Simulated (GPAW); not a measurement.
The system is Pt.

```
CELL_PARAMETERS angstrom
-1.58422 1.58422 1.58422
1.58422 -1.58422 1.58422
1.58422 1.58422 -1.58422
ATOMIC_POSITIONS crystal
Pt 0.00000 0.00000 0.00000
```

This isn't the form of Pt at room conditions, which is fcc.

- Program: GPAW 26.7.0
- Task: relaxation of cell and atoms
- Functional: PBEsol
- Potentials or basis: PAW data sets generated in the run's folder for this functional
- Cutoff: 600 eV
- Basis: pw
- k mesh: 12 × 12 × 12
- Occupations: fermi-dirac, width 0.05 eV
- Spin: no spin polarisation

At the start: pressure -11.5 GPa; volume 15.90 Å³/atom.

Q: How do energy, volume and symmetry change on relaxing?

A: Over 3 steps the energy falls by 27.9 meV/atom and the volume is 15.17 Å³/atom (-4.6 %); space group Im-3m (No. 229, to 0.05 Å).

Step by step:
```
step  energy change (eV)  largest force (eV/Å)  pressure (GPa)  volume (Å³)
   1              0.0000                0.0000          -11.47        15.90
   2             -0.0279                0.0000            0.36        15.15
   3             -0.0279                0.0000           -0.03        15.17
```

Final structure:
```xyz
1
Lattice="-1.5594 1.5594 1.5594 1.5594 -1.5594 1.5594 1.5594 1.5594 -1.5594" Properties=species:S:1:pos:R:3 pbc="T T T"
Pt    0.0000    0.0000    0.0000
```

Caveat: the real-space grid changes only in steps as the cell moves.

Timing: the PBEsol cell relaxation behind this took 15 s of wall time on one thread of AMD EPYC 9R45 (Zen 5). The host was shared with other jobs.
